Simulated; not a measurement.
A first try at a frozen displacement of one atom of ZnGeAs₂, space group R3m, using the Python package of the program (0.2.0).

Script `push_zngeas2.py`:
```python
import logging
import sys

import dft as az
import numpy as np
from pymatgen.core import Lattice, Structure
from pymatgen.io.ase import AseAtomsAdaptor

logging.basicConfig(stream=sys.stdout, format="[%(levelname)s] %(message)s")
log = logging.getLogger("run")
log.setLevel(logging.INFO)

params = {
    "k_spacing": 0.65,
    "filling": "Fixed",
    "tolerance": 1e-09,
    "max_iterations": 100,
}

pmg_structure = Structure(
    Lattice([(2.03504, 1.17493, 6.59118), (-2.03504, 1.17493, 6.59118), (0.0, -2.34986, 6.59118)]),
    ["Zn", "Ge", "As", "As"],
    [
        (0.50806, 0.50806, 0.50806),
        (0.99288, 0.99288, 0.99288),
        (0.8707, 0.8707, 0.8707),
        (0.37836, 0.37836, 0.37836),
    ],
)
crystal = az.Crystal.from_ase(AseAtomsAdaptor.get_atoms(pmg_structure))

inverse = np.linalg.inv(np.array(crystal.lattice.vectors))
home = np.array(crystal.sites[0].position)
values = np.linspace(-0.02, 0.02, 5)
energies, pulls = [], []
for shift in values:
    moved = crystal.move(0, to=home + shift * inverse[2])
    model = (
        moved.calculation()
        .functional(az.Functional.PBESOL)
        .basis(47 * az.Ry, density_ratio=6)
        .accuracy("medium")
        .kpoints(spacing=params["k_spacing"])
        .occupations(params["filling"])
        .eigensolver("davidson", full_accuracy=True)
        .scf(tolerance=params["tolerance"], max_iterations=params["max_iterations"], lower_state_search="standard")
        .forces()
    )
    summary = model.run().report
    energies.append(summary["free_energy_ev"])
    pulls.append(summary["forces_ev_ang"][0][2])

log.info("shift (A)   dE (eV)   force along z (eV/A)")
for shift, e, f in zip(values, energies, pulls):
    log.info(f"{shift:8.3f} {e - energies[2]:10.5f} {f:12.4f}")
log.info(f"stiffness from energies {2 * np.polyfit(values, energies, 2)[0]:.3f}, from forces {-np.polyfit(values, pulls, 1)[0]:.3f} eV/A^2")
```

```console
$ python push_zngeas2.py
RunWarning: iter 1: σ=0 fill of 28 bands saw a band overlap (occupied 8.0038 eV > unoccupied 7.5986 eV) — on an unconverged iterate often a transient of an unconverged empty band; one that stands at the close is told there (band_overlap_at_count); if the run fails to converge, the spectrum is likely genuinely metallic at σ=0 — use a smearing of finite width or the tetrahedron method (which not every kind of run takes: see the entry of scf.occupations.method in the input reference), with at [...]
RunWarning: a fill by count may have filled part of one level: at k-index 0 the highest filled band, 7.915586 eV, and the lowest empty band, 7.915586 eV, stand 7.994e-15 eV apart, within the solve's uncertainty, 3.162e-5 eV. If they are one level, whatever splits it, however little, can move the result. A smearing (`scf.occupations.method` with a `width`) well over the split that the run's distortions make, where the deck can take one, can fill the level evenly. On an open shell (a free atom, a [...]
RunWarning: the bands overlap at the fill by count (28 filled at each k-point of a channel): the highest filled level, 7.915586 eV at k-index 0, stands 0.3141 eV over the lowest empty one, 7.601517 eV at k-index 4, so that a fill of the lowest levels lies lower and no gap is reported. A metal, or a carrier in a host's bands, wants a smearing of finite width or the tetrahedron method (`scf.occupations.method`). A defect's level that its images broaden is meant whole, and this fill is then the right one; a shifted mesh or single k-points narrow the overlap
[INFO] shift (A)   dE (eV)   force along z (eV/A)
[INFO]   -0.020   -0.00137      -0.0252
[INFO]   -0.010   -0.00090      -0.0689
[INFO]    0.000    0.00000      -0.1109
[INFO]    0.010    0.00131      -0.1512
[INFO]    0.020    0.00302      -0.1899
[INFO] stiffness from energies 4.116, from forces 4.117 eV/A^2
```
(Warnings from the package without file and line, shortened, repeats left out.)

The script ran to its end, but the result can't be trusted. Why?

The fault: fixed occupations, though the bands overlap at this level of theory. The change:

```diff
--- before
+++ after
@@ -14,3 +14,4 @@
     "k_spacing": 0.65,
-    "filling": "Fixed",
+    "filling": "fermi_dirac",
+    "sigma": 0.1,
     "tolerance": 1e-09,
@@ -43,3 +44,3 @@
         .kpoints(spacing=params["k_spacing"])
-        .occupations(params["filling"])
+        .occupations(params["filling"], width=params["sigma"])
         .eigensolver("davidson", full_accuracy=True)
```

After the fix:

Running `python push_zngeas2.py` prints:
```text
[INFO] shift (A)   dE (eV)   force along z (eV/A)
[INFO]   -0.020   -0.00261      -0.0920
[INFO]   -0.010   -0.00149      -0.1307
[INFO]    0.000    0.00000      -0.1677
[INFO]    0.010    0.00186      -0.2032
[INFO]    0.020    0.00406      -0.2371
[INFO] stiffness from energies 3.627, from forces 3.628 eV/A^2
```

Notes:
- The settings weren't tested for convergence.
- For a metal this mesh is far too coarse, so the numbers only illustrate the procedure.
- In a metal a curvature from energy changes of a few meV or less hangs on mesh and smearing, in size and even in sign.
- This cell is a computed structure, which may not be the phase found in nature.
- All periodic images of the atom move with it, so the curvature is one diagonal element of the zone-centre force constants and no normal mode; a positive value doesn't exclude soft modes in which several atoms move.
- Run time: 56 s on 1 thread of Arm Neoverse V1, on a shared host, peak memory 0.6 GiB.
